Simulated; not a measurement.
AlP: a vibration from a frozen displacement

Level of theory: DFT LDA, scalar-relativistic, plane waves, PAW. Settings: plane waves to 420 eV, k-mesh 8×8×8 (Γ-centred), Gaussian smearing 0.05 eV. No spin polarisation. Energies are free energies at this smearing, counted from the undisturbed cell; pressure is positive in compression.

The undisturbed cell (as given, not relaxed at this level; it stands at -0.8 GPa):

```
CELL_PARAMETERS angstrom
0.00000 2.72550 2.72550
2.72550 0.00000 2.72550
2.72550 2.72550 0.00000
ATOMIC_POSITIONS crystal
Al 0.00000 0.00000 0.00000
P 0.75000 0.75000 0.75000
```

Every P atom is moved by x along the Cartesian unit vector (0.000, -0.707, -0.707); the cell and all other atoms stay fixed. The cell's volume is 40.49 Å³; the moved atoms weigh 30.974 u together and the others 26.982 u. Some rows repeat others by symmetry and weren't run.

```csv
x (Å),ΔE (meV/cell),total force on the moved atoms along the move (eV/Å),pressure (GPa)
-0.1000,50.35,1.0095,-0.4797
-0.0875,38.53,0.8823,-0.5622
-0.0750,28.29,0.7555,-0.6336
-0.0625,19.64,0.6290,-0.6939
-0.0500,12.57,0.5029,-0.7433
-0.0375,7.07,0.3770,-0.7816
-0.0250,3.14,0.2512,-0.8089
-0.0125,0.78,0.1256,-0.8253
0.0000,0.00,0.0000,-0.8308
0.0125,0.78,-0.1256,-0.8253
0.0250,3.14,-0.2512,-0.8089
0.0375,7.07,-0.3770,-0.7816
0.0500,12.57,-0.5029,-0.7433
0.0625,19.64,-0.6290,-0.6939
0.0750,28.29,-0.7555,-0.6336
0.0875,38.53,-0.8823,-0.5622
0.1000,50.35,-1.0095,-0.4797
```

Q: What frequency belongs to this motion?

A: The force constant is k = −dF/dx = 10.047 eV/Å², from the parabola through x = -0.0125, 0 and 0.0125. In every cell the moved atoms swing against the rest, so the mass is μ = m₁m₂/(m₁ + m₂) = 14.420 u, and ν̃ = 521.5 cm⁻¹ × √(|k|/μ) = 435 cm⁻¹. To first order in x, and within 1 %, the force on every atom lies along the move and, within each of the two groups, in proportion to the atom's mass, so this is itself a mode at the zone centre of this cell, taken without macroscopic field (the transverse frequency in a polar insulator).

Q: How far does the harmonic law reach?

A: At x = -0.100 Å, kx²/2 = 50.23 meV against the computed 50.35 meV (+0.2 %): the well is still close to harmonic there.

Q: The pressure changes with x². What does that say about the frequency under compression?

A: With E = k(V)x²/2, k ∝ V^(−2γ) and x scaling with the cell as V^(1/3), P − P0 = −∂E/∂V = (2γ − 2/3) ΔE/V. At x = 0.0250 Å, V(P − P0) = 40.49 × 0.02185 / 160.2 eV = 5.52 meV and ΔE = 3.14 meV, so γ = 1/3 + V(P − P0)/(2ΔE) = 1.21. This is the Grüneisen parameter of the motion under uniform scaling of the cell: shrinking the cell evenly by 1 % in volume raises the frequency by about 1.21 %.

Cost: 9 runs of about 1.1 core-minutes in all, on AMD EPYC (Zen 3) (shared hosts).